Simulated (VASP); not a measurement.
# CsBr (Pm-3m) in VASP: single point with HSE06

Aim: the single point of CsBr with HSE06.

Program: VASP 6.6.1. These are calculated values, not measurements. Logs are shortened: lines on timing, memory, paths and dates and some standing lists are left out, and cuts for length are marked.

## 1. The cell of the first run

The structure is cubic, space group Pm-3m (No. 221). Conventional cell: a = 4.243 Å, b = 4.243 Å, c = 4.243 Å, α = 90.00°, β = 90.00°, γ = 90.00°. Cs (site symmetry m-3m) has 8 Br at 3.67 Å and 6 Cs at 4.24 Å within 4.8 Å. Within 4.8 Å of Br (site symmetry m-3m) lie 8 Cs at 3.67 Å and 6 Br at 4.24 Å.

## 2. Single point, HSE06

POSCAR

```
CsBr
1.0
    4.2426439300      0.0000000000      0.0000000000
    0.0000000000      4.2426439300      0.0000000000
    0.0000000000      0.0000000000      4.2426439300
Cs Br
1 1
Direct
    0.0000000000      0.0000000000      0.0000000000
    0.5000000000      0.5000000000      0.5000000000
```

INCAR.step1

```
SYSTEM = CsBr
ALGO = Normal ; EDIFF = 1E-5
ENCUT = 520 ; GGA = PE
ISIF = 2 ; ISMEAR = 0
LASPH = .True. ; LCHARG = .False.
LREAL = .False. ; LUSENCCL = .False.
LWAVE = .True. ; NBANDS = 15
NELM = 100 ; PREC = Accurate
SIGMA = 0.01
```

INCAR.step2

```
SYSTEM = CsBr
ALGO = Normal ; EDIFF = 1E-6
ENCUT = 520 ; GGA = PE
HFSCREEN = 0.2079 ; ISIF = 2
ISMEAR = 0 ; ISTART = 1
LASPH = .True. ; LCHARG = .False.
LHFCALC = .True. ; LREAL = .False.
LUSENCCL = .False. ; LWAVE = .False.
NBANDS = 15 ; NELM = 100
PREC = Accurate ; PRECFOCK = Normal
SIGMA = 0.01
```

KPOINTS

```
Automatic mesh
0
Gamma
  3 3 3
  0.25 0.25 0.25
```

Potentials or basis: VASP PAW PBE potentials, release 64 (Cs_sv, Br).

Started as:

```
> cat potpaw_PBE.64/Cs_sv/POTCAR potpaw_PBE.64/Br/POTCAR > POTCAR
> cp INCAR.step1 INCAR
> mpirun -np 1 vasp_std > vasp.out
> cp INCAR.step2 INCAR
> mpirun -np 1 vasp_std > vasp.out
```

OUTCAR:

```text
SYSTEM = CsBr
   EDIFF = 1E-6
   ENCUT = 520
   GGA = PE
   HFSCREEN = 0.2079
   ISIF = 2
   ISMEAR = 0
   ISTART = 1
   LASPH = .True.
   LHFCALC = .True.
   LREAL = .False.
   NELM = 100
   PREC = Accurate
   PRECFOCK = Normal

 ion  position               nearest neighbor table
   1  0.000  0.000  0.000-
   2  0.500  0.500  0.500-

  LATTYP: Found a simple cubic cell.
 ALAT       =     4.2426439300

  Lattice vectors:

 A1 = (   4.2426439300,   0.0000000000,   0.0000000000)
 A2 = (   0.0000000000,   4.2426439300,   0.0000000000)
 A3 = (   0.0000000000,   0.0000000000,   4.2426439300)

Analysis of symmetry for initial positions (statically):
=====================================================================
 Subroutine PRICEL returns:
 Original cell was already a primitive cell.

 Routine SETGRP: Setting up the symmetry group for a
 simple cubic supercell.

 Subroutine GETGRP returns: Found 48 space group operations
 (whereof 48 operations were pure point group operations)
 out of a pool of 48 trial point group operations.

The static configuration has the point symmetry O_h .

Analysis of symmetry for dynamics (positions and initial velocities):
=====================================================================
 Subroutine PRICEL returns:
 Original cell was already a primitive cell.

 Routine SETGRP: Setting up the symmetry group for a
 simple cubic supercell.

 Subroutine GETGRP returns: Found 48 space group operations
 (whereof 48 operations were pure point group operations)
 out of a pool of 48 trial point group operations.

The dynamic configuration has the point symmetry O_h .

 Subroutine INISYM returns: Found 48 space group operations
 (whereof 48 operations are pure point group operations),
 and found     1 'primitive' translations

----------------------------------------------------------------------------------------

                                     Primitive cell

  volume of cell :      76.3677

  direct lattice vectors                    reciprocal lattice vectors
     4.242643930  0.000000000  0.000000000     0.235702080  0.000000000  0.000000000
     0.000000000  4.242643930  0.000000000     0.000000000  0.235702080  0.000000000
     0.000000000  0.000000000  4.242643930     0.000000000  0.000000000  0.235702080

  length of vectors
     4.242643930  4.242643930  4.242643930     0.235702080  0.235702080  0.235702080

  position of ions in fractional coordinates (direct lattice)
     0.000000000  0.000000000  0.000000000
     0.500000000  0.500000000  0.500000000

  ion indices of the primitive-cell ions
   primitive index   ion index
                 1           1
                 2           2

----------------------------------------------------------------------------------------

 KPOINTS: Automatic mesh

Automatic generation of k-mesh.
 Grid dimensions read from file:
 generate k-points for:    3    3    3

 Generating k-lattice:

  Cartesian coordinates                     Fractional coordinates (reciprocal lattice)
     0.078567360  0.000000000  0.000000000     0.333333333  0.000000000  0.000000000
     0.000000000  0.078567360  0.000000000     0.000000000  0.333333333  0.000000000
     0.000000000  0.000000000  0.078567360     0.000000000  0.000000000  0.333333333

  Length of vectors
     0.078567360  0.078567360  0.078567360

  Shift w.r.t. Gamma in fractional coordinates (k-lattice)
     0.250000000  0.250000000  0.250000000

 Subroutine IBZKPT returns following result:
 ===========================================

 Found     10 irreducible k-points:

 Following reciprocal coordinates:
            Coordinates               Weight
  0.083333  0.083333  0.083333      8.000000
  0.416667  0.083333  0.083333     24.000000
 -0.250000  0.083333  0.083333     24.000000
  0.416667  0.416667  0.083333     24.000000
 -0.250000  0.416667  0.083333     48.000000
 -0.250000 -0.250000  0.083333     24.000000
  0.416667  0.416667  0.416667      8.000000
 -0.250000  0.416667  0.416667     24.000000
 -0.250000 -0.250000  0.416667     24.000000
 -0.250000 -0.250000 -0.250000      8.000000
   k-points           NKPTS =     10   k-points in BZ     NKDIM =    216   number of bands    NBANDS=     15
   number of dos      NEDOS =    301   number of ions     NIONS =      2
   total plane-waves  NPLWV =  32768
   dimension x,y,z NGX =    32 NGY =   32 NGZ =   32
   dimension x,y,z NGXF=    64 NGYF=   64 NGZF=   64
   ions per type =               1   1
   NGX,Y,Z   is equivalent  to a cutoff of  12.54, 12.54, 12.54 a.u.
   NGXF,Y,Z  is equivalent  to a cutoff of  25.08, 25.08, 25.08 a.u.
 SYSTEM =  CsBr
   PREC   = accura    normal or accurate (medium, high low for compatibility)
   ISTART =      1    job   : 0-new  1-cont  2-samecut
   ICHARG =      0    charge: 1-file 2-atom 10-const
   ISPIN  =      1    spin polarized calculation?
   LNONCOLLINEAR =      F non collinear calculations
   LSORBIT =      F    spin-orbit coupling
   LASPH  =      T    aspherical Exc in radial PAW
   ENCUT  =  520.0 eV  38.22 Ry    6.18 a.u.   7.89  7.89  7.89*2*pi/ulx,y,z
   NELM   =    100;   NELMIN=  2; NELMDL=  0     # of ELM steps
   EDIFF  = 0.1E-05   stopping-criterion for ELM
   LREAL  =      F    real-space projection
   EDIFFG = 0.1E-04   stopping-criterion for IOM
   NSW    =      0    number of steps for IOM
   IBRION =     -1    ionic relax: 0-MD 1-quasi-New 2-CG
   NFREE  =      0    steps in history (QN), initial steepest desc. (CG)
   ISIF   =      2    stress and relaxation
   ISYM   =      3    0-nonsym 1-usesym 2-fastsym
   POTIM  = 0.5000    time-step for ionic-motion
   TEBEG  =    0.0;   TEEND  =   0.0 temperature during run
   PSTRESS=    0.0 pullay stress
   NELECT =      16.0000    total number of electrons
   NUPDOWN=      -1.0000    fix difference up-down
   EMIN   =  10.00;   EMAX   =-10.00  energy-range for DOS
   EFERMI =   0.00;   METHOD = LEGACY
   ISMEAR =     0;   SIGMA  =   0.01  broadening in eV -4-tet -1-fermi 0-gaus
   EFERMI_NEDOS =   21; number of points for ismear=-14 and -15
   IALGO  =     38    algorithm
   IMIX   =      1    mixing-type and parameters
     AMIX     =   0.40;   BMIX     =  1.00
     AMIX_MAG =   1.60;   BMIX_MAG =  1.00
  volume/ion in A,a.u.               =      38.18       257.68
  Fermi-wavevector in a.u.,A,eV,Ry     =   0.972325  1.837428 12.863172  0.945416
  Thomas-Fermi vector in A             =   2.102615
   LORBIT       =      0    0 simple, 1 ext, 2 COOP (PROOUT), +10 PAW based schemes
   GGA     = PE    functional components
   LHFCALC =     T    Hartree Fock is set to
   PRECFOCK=normal    Normal, Fast or Accurate (Low or Medium for compatibility)
   ENCUT4O =  -1.0   cutoff for four orbital integrals eV
   NKREDX  =     1    reduce k-point grid by
   NKREDY  =     1    reduce k-point grid by
   NKREDZ  =     1    reduce k-point grid by
   AEXX    =    0.2500 exact exchange contribution
   HFSCREEN=    0.2079 screening length (either q_TF or 0.3 A-1)
   HFSCREENC=   0.2079 screening length for correlation (either q_TF or 0.3 A-1)
   ENCUTFOCK=  -1.0 apply spherical cutoff to Coloumb kernel
   IVDW    =     0    specifies the selected vdW correction
   LEPSILON=     F    determine dielectric tensor
   LRPA    =     F    only Hartree local field effects (RPA)
 non-spin polarized calculation
 Gauss-broadening in eV      SIGMA  =   0.01
  energy-cutoff  :      520.00
  volume of cell :       76.37
 maximum number of plane-waves:      2070
  NGX = 24; NGY = 24; NGZ = 24

 number of electron      15.9999996 magnetization

 Free energy of the ion-electron system (eV)
  ---------------------------------------------------
  ext. energy  EPLUGINS =         0.00000000
  ---------------------------------------------------
  free energy    TOTEN  =        -6.97694261 eV

  energy without entropy =       -6.97694261  energy(sigma->0) =       -6.97694261

 E-fermi :  -0.9775     XC(G=0):  -6.8606

 val. band max:       -1.0588872602   @ k =   0.0833   0.0833   0.0833
 cond. band min:       5.3498194494   @ k =   0.0833   0.0833   0.0833
 fundamental gap:      6.4087067096
 Fermi energy:        -0.9774972418

 k-point     1 :       0.0833    0.0833    0.0833
  band No.  band energies     occupation
      1     -22.0350      2.00000
      2     -14.4427      2.00000
      3      -7.6505      2.00000
      4      -7.6505      2.00000
      5      -7.5793      2.00000
      6      -1.2458      2.00000
      7      -1.0589      2.00000
      8      -1.0589      2.00000
      9       5.3498      0.00000
     10       5.3702      0.00000
     11       5.3702      0.00000
     12       9.3529      0.00000
     13       9.3530      0.00000
     14       9.9973      0.00000
     15      12.2116      0.00000

 k-point     2 :       0.4167    0.0833    0.0833
  band No.  band energies     occupation
      1     -21.9760      2.00000
      2     -14.4487      2.00000
      3      -8.0225      2.00000
      4      -7.5493      2.00000
      5      -7.5273      2.00000
      6      -2.2645      2.00000
      7      -1.2961      2.00000
      8      -1.1802      2.00000
      9       6.2215      0.00000
     10       7.3288      0.00000
     11       7.7655      0.00000
     12       8.5572      0.00000
     13       9.3708      0.00000
     14       9.6926      0.00000
     15       9.9569      0.00000
[... 113 lines left out ...]
      3      -8.1245      2.00000
      4      -7.8737      2.00000
      5      -7.7922      2.00000
      6      -1.9148      2.00000
      7      -1.7880      2.00000
      8      -1.3735      2.00000
      9       6.9597      0.00000
     10       7.2092      0.00000
     11       7.4560      0.00000
     12       8.4632      0.00000
     13       9.0351      0.00000
     14       9.5334      0.00000
     15      12.4114      0.00000

 k-point    10 :      -0.2500   -0.2500   -0.2500
  band No.  band energies     occupation
      1     -21.9527      2.00000
      2     -14.3795      2.00000
      3      -7.8768      2.00000
      4      -7.8768      2.00000
      5      -7.7904      2.00000
      6      -1.5849      2.00000
      7      -1.5849      2.00000
      8      -1.5791      2.00000
      9       7.3498      0.00000
     10       7.3745      0.00000
     11       7.3745      0.00000
     12       7.9683      0.00000
     13       8.3421      0.00000
     14       8.3421      0.00000
     15      12.8525      0.00000

------------------------ aborting loop because EDIFF is reached ----------------------------------------

  FORCE on cell =-STRESS in cart. coord.  units (eV):
  Direction    XX          YY          ZZ          XY          YZ          ZX
  --------------------------------------------------------------------------------------
  -------------------------------------------------------------------------------------
  Total        0.6214251      0.6214251      0.6214251      0.0000000      0.0000000      0.0000000
  in kB       13.0373583     13.0373583     13.0373583      0.0000000      0.0000000      0.0000000
  external PRESSURE =      13.0373583 kB  Pullay stress =       0.0000000 kB

 VOLUME and BASIS-vectors are now :
 -----------------------------------------------------------------------------
  energy-cutoff  :      520.00
  volume of cell :       76.37
      direct lattice vectors                 reciprocal lattice vectors
     4.242643930  0.000000000  0.000000000     0.235702080  0.000000000  0.000000000
     0.000000000  4.242643930  0.000000000     0.000000000  0.235702080  0.000000000
     0.000000000  0.000000000  4.242643930     0.000000000  0.000000000  0.235702080

 POSITION                                       TOTAL-FORCE (eV/Angst)
 -----------------------------------------------------------------------------------
      0.00000      0.00000      0.00000         0.000000      0.000000      0.000000
      2.12132      2.12132      2.12132         0.000000      0.000000      0.000000
 -----------------------------------------------------------------------------------
    total drift:                                0.000000      0.000000     -0.000000

  FREE ENERGIE OF THE ION-ELECTRON SYSTEM (eV)
  ---------------------------------------------------
  free  energy   TOTEN  =        -6.9769426126 eV

  energy  without entropy=       -6.9769426126  energy(sigma->0) =       -6.97694261
```

Run time: 25 min. Hardware: 1 × NVIDIA H100 80GB with 1 thread of AMD EPYC 7R13 (Zen 3), shared host; peak memory 1.2 GiB.

Results:

* Free energy: -6.9769 eV
* Pressure: 1.3 GPa
* Band gap on the k mesh: 6.41 eV

Caveat: the PAW data sets were made with another functional, which shifts forces and pressure a little; spin-orbit coupling is left out, which moves the levels of the heavy elements; a shifted mesh leaves out Γ, where band edges can lie. A k mesh can miss the band edges.
